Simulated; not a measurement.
ThSi2:

```xyz
6
Lattice="-2.0630 2.0630 7.1730 2.0630 -2.0630 7.1730 2.0630 2.0630 -7.1730" Properties=species:S:1:pos:R:3 pbc="T T T"
Th    0.0000    2.0630    3.5865
Th    0.0000    0.0000    0.0000
Si    0.0000    0.0000    8.3709
Si    2.0630    0.0000    4.7844
Si    2.0630    0.0000    2.3886
Si    0.0000    0.0000    5.9751
```

Base run:

- Program: an electronic-structure code
- Functional: LDA
- Potentials or basis: built-in PAW
- Cutoff: 420 eV (not typed: the program's choice for these potentials)
- k mesh: 7 × 7 × 7
- Occupations: fermi-dirac, width 0.05 eV
- Spin: no spin polarisation
- Hubbard terms: Th f U = 3 eV

Its results: band gap on the k mesh none (metal or under the smearing width); pressure -1.9 GPa; largest force 0.019 eV/Å.

The run is repeated on the same cell with these changes: hubbard terms from Th f U = 3 eV to none; hubbard projectors from ortho-atomic (the default) to none. What comes out?

Band gap on the k mesh none (metal or under the smearing width); pressure -3.9 GPa; largest force 0.052 eV/Å.

Caveats: spin-orbit coupling is left out, which moves the levels of the heavy elements; the PAW data sets come from PBE, with cores solved anew for the run's functional, which leaves a small shift of forces and pressure; the magnetic or orbital state may not be the lowest (some runs); U without spin polarisation on a metal has little footing (some runs); the U is typed as a test and isn't derived for this compound (some runs).

Wall-clock times with 6 atoms in the input: LDA single point, 4 s; LDA+U single point, 6.2 s. They ran on 2 threads of Arm Neoverse V2. Launch command: `dft run input.yaml --threads 2 --pin off --max-ram 5632MiB --backend cpu --events-out ev --progress --plain --runs-dir out`. Each time covers all that its run computed. The hosts were shared with other jobs. The program was a development build.
